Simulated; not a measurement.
## What is wrong with this input? (Al2O3)

Intended: Al2O3, PBE, plane waves and PAW. The input:

```yaml
crystal:
  lattice:
    - [4.83555843, -2.75216853, 0.0]
    - [4.83555843, 2.75216853, 0.0]
    - [0.0, 0.0, 4.92453293]
  atoms:
    - { symbol: Al, position: [0.9982643494, 0.6487475576, 0.9161351368] }
    - { symbol: Al, position: [0.2949463152, 0.0379200799, 0.873781142] }
    - { symbol: Al, position: [0.6686298931, 0.9935127746, 0.3953178286] }
    - { symbol: Al, position: [-0.0247814052, 0.3479431674, 0.4151919617] }
    - { symbol: O, position: [0.7545191562, 0.2102767804, 0.5464561835] }
    - { symbol: O, position: [0.9192566461, 0.6520635455, 0.623291976] }
    - { symbol: O, position: [0.319320478, 0.1335608237, 0.5569574031] }
    - { symbol: O, position: [0.6754339242, 0.920314643, 0.0707094429] }
    - { symbol: O, position: [0.1669640541, 0.2767528414, 0.091943197] }
    - { symbol: O, position: [0.1851103219, 0.8127504597, 0.9738974158] }
basis:
  ecutwfc: 420
kpoints:
  mp_grid: { grid: [4, 4, 4] }
hamiltonian:
  xc: pbe
scf:
  occupations: { method: gaussian, width: 0.02 }
output:
  forces: true
  stress: true
  eigenvalues: true
relax:
  adjacent_minimum: "off"
  f_tol: 0.005
  max_steps: 1
  cell: { stress_tol: 0.05 }
```

Command:

```bash
dft run input.yaml --threads 2 --pin off --max-ram 5120MiB --backend cpu --events-out ev --progress --plain --runs-dir out
```

The program printed (HF is the Harris–Foulkes energy, dr2 the density residual in eV):

```text
Pseudopotential: Al, paw, valence charge 3, recommended cutoff 420 eV (normal)
Pseudopotential: O, paw, valence charge 6, recommended cutoff 420 eV (normal)
Crystal: 10 atoms, lattice volume = 131.074 Å³
Basis set: ecut = 420 eV, 2557 PW (Γ), exchange–correlation on 80×80×72 points (8 copies of the dense FFT grid, shifted against one another)
Bands: 34, of which v1, the nominal top of the filled ones, is band 24 counted from 1 (23 counted from 0)
Symmetry: 1 space group operations
Space group: P1 (ITA 1), of the structure as read, at distance tolerance 5.1e-5 Å
k-points: 36 of 64 (time reversal used)
Initial density: superposition of atomic densities, corrected by the library's trained network
SCF iter   1: HF=-5564.341229 eV  Δρ=2.28e-3  dr2=4.81e-3
SCF iter   2: HF=-5564.343018 eV  Δρ=1.26e-3  dr2=1.40e-3
SCF iter   3: HF=-5564.344199 eV  Δρ=7.46e-4  dr2=5.98e-4
SCF iter   4: HF=-5564.344153 eV  Δρ=1.44e-4  dr2=2.21e-5
   ...
SCF iter   9: HF=-5564.344399 eV  Δρ=1.52e-6  dr2=3.37e-9
SCF iter  10: HF=-5564.344399 eV  Δρ=1.14e-6  dr2=1.42e-9
SCF iter  11: F=-5564.344399 eV  HF=-5564.344399 eV  Δρ=2.35e-7  dr2=7.59e-11
SCF 1 converged in 11 iterations: F = -5564.344399 eV  dr2 = 7.59e-11
relax step   1: F+E_penalty+E_count = -5564.34439928 eV  Δ(F+E_penalty+E_count) = +0.000e0 eV  max|allowed force component| = 1.166e1 eV/Å  Δτ_max = 0.0000 Å  P = +10.734 GPa  Ω = 131.074 Å³  (11 SCF iters, accepted)
Step failed. What follows is not a result of the run: it is the report of the last solve that finished, which converged after 11 SCF iterations.
Free energy (F): -5564.344399 eV
E sigma→0 (E₀):  -5564.344399 eV
Fermi energy:    4.846736 eV
--- Forces (eV/Å), atoms counted from 1 ---
  atom   1  Al     4.00861577    -1.10820189     8.92325600
  atom   2  Al    -3.34460506    -5.70414210    -0.34858817
  atom   3  Al     0.10344526     0.83413877     3.44293936
  atom   4  Al    -1.53797699    -1.07710982     0.98317727
  atom   5  O      4.04148921     0.05407365    -1.39849206
  atom   6  O     -4.07899597     2.14031415   -11.65862659
  atom   7  O      0.05558702    -1.27566723    -0.81315558
  atom   8  O     -2.38605900    -1.12006627    -2.21356193
  atom   9  O      2.75712412     8.38785868     3.21471387
  atom  10  O      0.38137890    -1.13119382    -0.13162745
--- Stress (GPa, compression-positive) ---
       -1.901570       3.774413       9.742290
        3.774398       4.787891       4.013630
        9.742287       4.013695      29.314666
  P = ⅓ Tr σ = 10.7337 GPa (107.337 kbar)
```

Question: Which fault does the input hold?
A. A relaxation cut at too few steps
B. A cutoff far under the potentials' need
C. A Hubbard U on a shell that the atom lacks
D. A total moment locked at a wrong value
E. Starting moments without spin polarisation

Answer: A. Forces or stress still stood over their tolerances at the last step allowed. The cure is more steps.

Fix:

```diff
 relax:
-  max_steps: 1
+  max_steps: 100
```

Result of the mended run: a pressure of 0.02 GPa, a largest force of 0.001 eV/Å, a gap on the mesh of 4.17 eV.

The mended run took 2.7 min on 2 threads of Intel(R) Xeon(R) Processor @ 2.50GHz (Skylake/Cascade Lake), on a shared host, peak memory 0.47 GiB.

This form isn't the usual stable structure of the compound.